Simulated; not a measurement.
The system is NiI2.

```xyz
3
Lattice="1.9460 1.1235 6.5447 -1.9460 1.1235 6.5447 0.0000 -2.2470 6.5447" Properties=species:S:1:pos:R:3 pbc="T T T"
I     0.0000    0.0000   14.7255
I     0.0000    0.0000    4.9085
Ni    0.0000    0.0000    0.0000
```

Base run:

```yaml
Program: an electronic-structure code
Functional: LDA
Potentials_or_basis: built-in PAW
Cutoff: 420 eV
Density_cutoff: 1680 eV
k_mesh: 8 × 8 × 8
Occupations: fermi-dirac, width 0.05 eV
Spin: collinear spin, ferromagnetic start
Starting_moments: "[0.0, 0.0, 1.0] μB"
```

Its results: band gap on the k mesh none (metal or under the smearing width); pressure -5.6 GPa; net moment 1.74 μB per cell; site moments I +0.20; Ni +1.13 μB; largest force 1.177 eV/Å.

Task: The run is repeated on the same cell with these changes: functional from LDA to PBEsol. What comes out?

Result: Band gap on the k mesh none (metal or under the smearing width); pressure -3.5 GPa; net moment 1.91 μB per cell; site moments I +0.22; Ni +1.24 μB; largest force 1.026 eV/Å.

PBEsol binds less tightly than LDA, so the same cell stands under more pressure.

Caveats: semilocal functionals often make such compounds metallic where correlation or magnetic order opens a gap, which also shifts bond lengths; the PAW data sets come from PBE, with cores solved anew for the run's functional, which leaves a small shift of forces and pressure; forces of over 1 eV/Å show positions far from the minimum, so gaps and moduli don't describe the material at rest.

Not every run made on this cell is shown here.

Wall times with 3 atoms in the input: PBEsol band structure, 56 s; LDA band structure, 1.7 min. They ran on 2 threads of Intel Xeon at 2.5 GHz (Skylake/Cascade Lake). Launch command: `dft run input.yaml --threads 2 --pin off --max-ram 5632MiB --backend cpu --events-out ev --progress --plain --runs-dir out`. The times give a sense of scale, and aren't a controlled comparison. The hosts were shared, so the times are rough. The program was a development build.
